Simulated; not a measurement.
## A point defect in BN

Method: DFT PBE+D3(BJ), scalar-relativistic, plane waves, PAW. (420 eV cutoff, 2×2×2 k-mesh, shifted by half a step, Gaussian smearing of 0.01 eV, collinear spin in charge -1 alone)

Host crystal, relaxed:

```yaml
crystal:
  lattice:
    - [1.25306, 0.72345, 3.29488]
    - [-1.25306, 0.72345, 3.29488]
    - [0.00000, -1.44691, 3.29488]
  atoms:
    - { symbol: B, position: [0.99970, 0.99970, 0.99970] }
    - { symbol: N, position: [0.33274, 0.33274, 0.33274] }
```

Supercell of 32 atoms, rows in host cell vectors: -1 3 -1; -1 -1 3; 3 -1 -1. Atoms relax at the host's cell from a start displaced at random by 0.06 Å near the defect, so other minima may exist. The cell is small, so energies carry finite-size errors of tenths of an eV. The host's Kohn–Sham gap is 4.16 eV. Atoms are taken from and returned to the elements' standard states. Charged cells are corrected for image charges with the computed static dielectric tensor (mean 5.4) and aligned with the host's potential at far atoms (alignment terms reach 1.10 eV; the program doubts the alignment in some charges, where it is up to 1.10 eV). No band-filling term is added, and the Fermi level counts from the host's valence band top.

The defect is an interstitial at (0.438, 0.500, 0.625) of the host cell.

| charge | E_f at the valence band top (eV) | over the neutral state (eV) | moment (μB) | largest move (Å) | atoms near the site |
| --- | --- | --- | --- | --- | --- |
| 0 | 1.68 | 0.00 | 0.00 | 0.68 | 1 B at 1.47 Å, 1 N at 1.53 Å |
| -1 | 3.71 | 2.03 | 1.00 | 0.68 | 1 B at 1.45 Å |
| -2 | 6.11 | 4.43 | 0.00 | 1.04 | 1 B at 1.44 Å, 1 B at 1.45 Å |

Among the charges computed the stable one is 0 at the valence band top, changing to -1 at 2.03 eV, changing to -2 at 2.40 eV. Other sites of the defect weren't tried.

(1) Which element is it? Judge by the nearest distance in charge 0 and covalent radii.
A. Ni
B. P
C. Rh
D. Ti
E. O

Answers

(1) E. The nearest neighbour is B at 1.47 Å, and the summed covalent radii with B are 2.08 Å for Ni, 1.50 Å for O, 1.91 Å for P, 2.26 Å for Rh, 2.44 Å for Ti, so O fits best. Bonds can miss such sums by a tenth of an ångström or more.

This form isn't the usual stable structure of the compound.

Wall times, where recorded: PBE+D3(BJ) single point (32 atoms), 1.3 s on 4 threads of Intel Xeon Platinum 8259CL (Skylake/Cascade Lake); PBE+D3(BJ) relaxation (3 runs, 33 atoms), 57 to 82 s each on 4 threads of Intel Xeon Platinum 8488C (Sapphire Rapids). Launch command: `dft run input.yaml --threads 4 --pin off --max-ram 10240MiB --backend cpu --events-out ev --progress --plain --runs-dir out`. The times give a sense of scale, and aren't a controlled comparison. The machines were shared, and the program was a development build.
